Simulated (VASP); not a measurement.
## Nb2GaC: relaxation of cell and atoms with BEEF-vdW

Nb2GaC:

```
Nb Ga C
1.0
     3.14975    0.00000    0.00000
    -1.57487    2.72776    0.00000
     0.00000    0.00000   13.59696
Nb Ga C
4 2 2
Direct
  0.66667 0.33333 0.59058
  0.33333 0.66667 0.40942
  0.33333 0.66667 0.09058
  0.66667 0.33333 0.90942
  0.33333 0.66667 0.75000
  0.66667 0.33333 0.25000
  0.00000 0.00000 0.50000
  0.00000 0.00000 0.00000
```

The cell comes from a database or a generator and needn't be the stable form of this composition.

```yaml
Program: VASP 6.6.1
Task: relaxation of cell and atoms
Functional: BEEF-vdW
Potentials_or_basis: VASP PAW PBE potentials, release 64 (Nb_sv, Ga_d, C)
Cutoff: 600 eV
k_mesh: 10 × 10 × 2
Occupations: fermi-dirac, width 0.02 eV
Spin: no spin polarisation
Further_INCAR_settings: ALGO = Normal; EDIFF = 1e-06; IBRION = 2; EDIFFG = -0.01; NSW = 60; ISIF = 3
```

```yaml
Relaxed_volume: 14.63 Å³/atom
Relaxed_cell: a = 3.141 Å, b = 3.141 Å, c = 13.694 Å, α = 90.00°, β = 90.00°, γ = 120.00°
Space_group_after_relaxing_to_0.05_Å: P6_3/mmc (No. 194)
Energy_gained_by_relaxing: 2.6 meV/atom
Ionic_steps: 6
Pressure_after_relaxing: 0.0 GPa
Largest_force_after_relaxing: 0.004 eV/Å
Band_gap_on_the_k_mesh: none (metal or under the smearing width)
```

Forces on the atoms (eV/Å):
```
Nb   0.000  0.000  0.004
Nb   0.000  0.000 -0.004
Nb   0.000  0.000  0.004
Nb   0.000  0.000 -0.004
Ga   0.000  0.000  0.000
Ga   0.000  0.000  0.000
C    0.000  0.000  0.000
C    0.000  0.000  0.000
```

Stress tensor (GPa, compression positive):
```
-0.09  0.00  0.00
 0.00 -0.09  0.00
 0.00  0.00  0.04
```

The path:
```
step  energy change (eV)  largest force (eV/Å)  pressure (GPa)  volume (Å³)
   1              0.0000                0.4642           -0.72       116.82
   2             -0.0074                0.2306            2.48       115.72
   3             -0.0145                0.0590            1.14       116.17
   4             -0.0192                0.0591           -0.51       117.43
   5             -0.0199                0.0290           -0.10       117.10
   6             -0.0205                0.0036           -0.04       117.03
```

Final structure:
```
Nb Ga C
1.0
     3.14134    0.00000    0.00000
    -1.57067    2.72048    0.00000
     0.00000    0.00000   13.69410
Nb Ga C
4 2 2
Cartesian
  1.5707 0.9068 8.0677
  0.0000 1.8137 5.6264
  0.0000 1.8137 1.2207
  1.5707 0.9068 12.4734
  0.0000 1.8137 10.2706
  1.5707 0.9068 3.4235
  -1.5707 2.7205 6.8470
  -1.5707 2.7205 13.6941
```

Levels at points of the mesh, in eV from the Fermi level:
```csv
k point,band 39,band 40,band 41,band 42,band 43,band 44,band 45,band 46,band 47,band 48
"(0.00, 0.00, 0.00)",-1.30,-0.80,-0.50,-0.50,-0.47,-0.47,0.82,0.82,0.99,0.99
"(0.50, 0.00, 0.00)",-2.96,-2.68,-1.60,-1.49,1.20,1.48,1.83,1.84,1.93,2.40
"(0.00, 0.00, 0.50)",-0.97,-0.97,-0.48,-0.48,-0.48,-0.48,0.91,0.91,0.91,0.91
"(0.50, 0.00, 0.50)",-2.88,-2.88,-1.54,-1.54,1.48,1.48,1.73,1.73,2.07,2.07
```

It took 20 min on 1 thread of Intel(R) Xeon(R) 6975P-C (Granite Rapids), on a shared host, peak memory 0.83 GiB.

Caveat: the PAW data sets were made with another functional, which shifts forces and pressure a little.
